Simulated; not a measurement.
# LiH (rocksalt type): how the settings move a single-point run

Aim: see which settings change the result for LiH (rocksalt type), by how much, and at what cost.

Computed with an electronic-structure code (reference: DFT, PBE, all-electron LAPW, scalar-relativistic, unless a step's input says otherwise).

**1. The structure to begin with**

It takes space group Fm-3m (No. 225, cubic). The conventional cell has a = 3.926 Å, b = 3.926 Å, c = 3.926 Å, α = 90.00°, β = 90.00°, γ = 90.00°. Around Li (site symmetry m-3m) lie 6 H at 1.96 Å. Around H (site symmetry m-3m) lie 6 Li at 1.96 Å.

As a file:

```cif
data_structure
_symmetry_space_group_name_H-M 'Fm-3m'
_symmetry_Int_Tables_number 225
_cell_length_a 3.9259
_cell_length_b 3.9259
_cell_length_c 3.9259
_cell_angle_alpha 90.000
_cell_angle_beta 90.000
_cell_angle_gamma 90.000
_cell_volume 60.51
loop_
_atom_site_label
_atom_site_type_symbol
_atom_site_symmetry_multiplicity
_atom_site_Wyckoff_symbol
_atom_site_fract_x
_atom_site_fract_y
_atom_site_fract_z
_atom_site_occupancy
Li1 Li 4 a 0.00000 0.00000 0.00000 1
H1 H 4 b 0.50000 0.00000 0.00000 1
```

**2. Baseline**

File input.yaml:

```yaml
crystal:
  lattice:
    - [0.0, 1.9629412656, 1.9629412656]
    - [1.9629412656, 0.0, 1.9629412656]
    - [1.9629412656, 1.9629412656, 0.0]
  atoms:
    - { symbol: Li, position: [0.0, 0.0, 0.0] }
    - { symbol: H, position: [0.5, 0.5, 0.5] }
kpoints:
  mp_grid: { grid: [14, 14, 14] }
scf:
  occupations: { method: fermi_dirac, width: 0.08 }
hamiltonian:
  xc: pbe
  pseudopotentials: { kind: all_electron, lapw: { basis_error: 0.001 } }
output:
  forces: true
  stress: true
  eigenvalues: true
```

Command:

```sh
> dft run input.yaml --threads 1 --pin off --max-ram 2048MiB --backend cpu --events-out ev --progress --plain --runs-dir out
```

**3. Changed: mp_grid.shift [0.5, 0.5, 0.5], xc_grid 2**

Changes to input.yaml since step 2:

```diff
@@ -9,3 +9,3 @@
 kpoints:
-  mp_grid: { grid: [14, 14, 14] }
+  mp_grid: { grid: [14, 14, 14], shift: [0.5, 0.5, 0.5] }
 scf:
@@ -19 +19,3 @@
   eigenvalues: true
+basis:
+  xc_grid: 2
```

Q: Predict the outcome of this session. Wanted: for each run, ending; energy change; pressure; gap; force.

As calculated:

| run | ending | energy change | pressure (GPa) | gap (eV) | force (eV/Å) | cycles | time |
| --- | --- | --- | --- | --- | --- | --- | --- |
| reference | converged | 0 | 2.4 | 2.93 | 0.00 | 5 | 2.5 s |
| 1: mp_grid.shift [0.5, 0.5, 0.5], xc_grid 2 | converged | 0.0 meV/atom | 2.4 | 3.16 | 0.00 | 5 | 6.5 s |

Residual by cycle in the longest SCF loop of each run; runs are numbered as in the table. The quantity is the density residual dr2, in eV.

```
cycle  reference   run 1
    1      0.359   0.359
    2     0.0449  0.0449
    3     1.1e-4  1.1e-4
    4     2.2e-6  2.2e-6
    5     1.9e-9  2.1e-9
```

**Reading.** Changing the k-point mesh and numerical grids moves the energy by 0.0 meV/atom, and the gap on the mesh goes from 2.93 to 3.16 eV. A gap read on a mesh depends on which points the mesh holds, and a coarse mesh shifts the density too. Cost: 6.5 s against 2.5 s.

These are semilocal Kohn-Sham gaps, which aren't the measured quantity. Such gaps usually fall short of the measured ones.

**Sources of the measured values.**

Exciton reflection from bulk crystals cleaved in liquid helium places the 1s maximum at 4950 meV for LiH and 5043 meV for LiD at 2 K [3]. Adding the exciton binding energy, taken from the 1s and 2s peaks with a hydrogen-like series, gives interband gaps of 4992 meV and 5095 meV respectively [3]. The transition is assigned as direct, X₁–X₄ [1]. These gaps include zero-point motion. Because the gap widens on deuteration, a static-lattice gap should lie above both values, and above that of LiH by more than the isotope difference itself.

The binding energies are 42 meV in LiH and 52 meV in LiD [3]. An increase of 10 ± 1 meV from ⁷LiH to ⁷LiD is also reported from reflection and luminescence [1], but it may rest on the same spectra and should not be taken as an independent check.

For ⁶LiH at 78 K the gap is 4980 meV [3]. Both temperature and lithium mass differ from the 2 K measurement on LiH, so the 12 meV decrease is not a pure isotope effect.

Incoherent inelastic neutron scattering on polycrystalline powder at 20.1 K gives a hydrogen Einstein frequency of 109.2 ± 0.9 meV [2]. This is the square root of the second moment of the hydrogen-projected phonon density of states, not the energy of a single mode.

Phonon replicas in low-temperature exciton luminescence are spaced by about 140 meV, close to the LO phonon energy in mid-zone [1].

Less certain is the 103 meV isotope shift reported for the exciton line in both emission and reflection [1]. The 1s maxima above differ by only 93 meV; 103 meV is instead the difference between the derived gaps.

Sources

[1] "Direct observation of the e3ffect of isotope-induced disorder on the exciton binding energy in LiHxD1-x mixed crystals" (2008, arXiv:0807.2130)
[2] "Quantum hydrogen vibrational dynamics in LiH: new neutron measurements and variational Monte Carlo simulations" (2004, arXiv:cond-mat/0403322)
[3] "Isotope dependence of band-gap energy" (2008, arXiv:0807.2152)

Hardware used for the timed runs behind this: one thread of AMD EPYC 7R13 (Zen 3). The hosts were shared, and the program was a development build.
